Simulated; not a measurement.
A plane-wave DFT run (scalar-relativistic PAW potentials unless the input names others): input and command.

```yaml
crystal:
  lattice:
    - [3.626002, 0.0, 0.0]
    - [0.0, -3.626002, 0.0]
    - [0.0, 0.0, -3.626002]
  atoms:
    - { symbol: B, position: [0.0, 0.5, 0.5] }
    - { symbol: B, position: [0.5, 0.0, 0.5] }
    - { symbol: B, position: [0.5, 0.5, 0.0] }
    - { symbol: B, position: [0.0, 0.0, 0.0] }
    - { symbol: "N", position: [0.75, 0.75, 0.75] }
    - { symbol: "N", position: [0.25, 0.25, 0.75] }
    - { symbol: "N", position: [0.25, 0.75, 0.25] }
    - { symbol: "N", position: [0.75, 0.25, 0.25] }
basis:
  ecutwfc: 420
kpoints:
  mp_grid: { grid: [6, 6, 6] }
hamiltonian:
  xc: pbe
scf:
  occupations: { method: fixed }
  max_iter: 100
output:
  forces: true
  eigenvalues: true
  stress: true
```

```bash
dft run input.yaml --threads 2 --pin off --max-ram 5120MiB --backend cpu --events-out ev --progress --plain --runs-dir out
```

Abridged log:
```
Basis set: ecut = 420 eV, 925 PW (Γ), exchange–correlation on 50×50×50 points (8 copies of the dense FFT grid, shifted against one another)
Bands: 24, of which v1, the nominal top of the filled ones, is band 16 counted from 1 (15 counted from 0)
Symmetry: 96 space group operations
k-points: 20 of 216 (time reversal used)
SCF iter   1: F=—  HF=-2169.101962 eV  |F-HF|=—  |Δ(HF+E_count)|=         —  Δρ=1.61e-3  dr2=6.96e-4  ethr=1.77e-3  ⟨swp⟩=5.0  Hψ=2056  notcnv=0  defer=97
SCF iter   2: F=—  HF=-2169.102594 eV  |F-HF|=—  |Δ(HF+E_count)|=   6.31e-4  Δρ=8.33e-4  dr2=1.12e-4  ethr=2.17e-6  ⟨swp⟩=2.3  Hψ=997  notcnv=0  defer=104
SCF iter   3: F=—  HF=-2169.102823 eV  |F-HF|=—  |Δ(HF+E_count)|=   2.30e-4  Δρ=2.70e-4  dr2=1.82e-5  ethr=3.49e-7  ⟨swp⟩=2.2  Hψ=664  notcnv=0  defer=48
automatic band count: iteration 3 solves 22 bands in place of 24: the levels show a gap, and the empty bands left out lie too high to hold charge; the band table lists the bands solved (type scf.n_extra_bands for more)
SCF iter   4: F=—  HF=-2169.102842 eV  |F-HF|=—  |Δ(HF+E_count)|=   1.85e-5  Δρ=3.99e-5  dr2=3.65e-7  ethr=5.69e-8  ⟨swp⟩=2.0  Hψ=700  notcnv=0  defer=29
SCF iter   5: F=-2169.102843 eV  HF=-2169.102843 eV  |F-HF|=2.54e-9  |Δ(HF+E_count)|=   8.16e-7  Δρ=3.31e-6  dr2=2.05e-9  ethr=1.14e-9  ⟨swp⟩=2.1  Hψ=715  notcnv=0  defer=29
SCF iter   6: F=-2169.102843 eV  HF=-2169.102843 eV  |F-HF|=1.90e-10  |Δ(HF+E_count)|=   3.05e-9  Δρ=7.55e-7  dr2=8.92e-11  ethr=6.41e-12  ⟨swp⟩=6.2  Hψ=1856  notcnv=0
SCF 1 converged in 6 iterations: F = -2169.102843 eV  dr2 = 8.92e-11
SCF converged after 6 iterations
Free energy (F): -2169.102843 eV
Harris-Foulkes:  -2169.102843 eV  (|F-HF|=1.90e-10)
Internal energy: -2169.102843 eV  (E = F + TS)
E sigma→0 (E₀):  -2169.102843 eV
Fermi energy:    11.033450 eV
--- Forces (eV/Å), atoms counted from 1 ---
  atom   1  B      0.00000000     0.00000000     0.00000000
  atom   2  B      0.00000000     0.00000000     0.00000000
  atom   3  B      0.00000000     0.00000000     0.00000000
  atom   4  B      0.00000000     0.00000000     0.00000000
  atom   5  N      0.00000000     0.00000000     0.00000000
  atom   6  N      0.00000000     0.00000000     0.00000000
  atom   7  N      0.00000000     0.00000000     0.00000000
  atom   8  N      0.00000000     0.00000000     0.00000000
--- Stress (GPa, compression-positive) ---
       -0.407388       0.000000       0.000000
        0.000000      -0.407388       0.000000
        0.000000       0.000000      -0.407388
  P = ⅓ Tr σ = -0.4074 GPa (-4.074 kbar)
```

One setting here is unusual or wrong in general: fixed occupations typed without regard to the gap (scf.occupations: {"method": "gaussian", "width": 0.05} → {"method": "fixed"}). For this cell it did little harm to the result: the run converged in 6 SCF iterations (reference: 6) with an energy at zero smearing within 0.01 meV/atom of the reference's, pressure -0.41 GPa, largest force 0.000 eV/Å, gap on the mesh 4.46 eV. A reference run from the same start on usual settings converged with pressure -0.41 GPa, largest force 0.000 eV/Å, gap on the mesh 4.46 eV.

It took 0.57 s on 2 threads of Intel(R) Xeon(R) 6975P-C (Granite Rapids), with other jobs on the host, peak memory 0.34 GiB.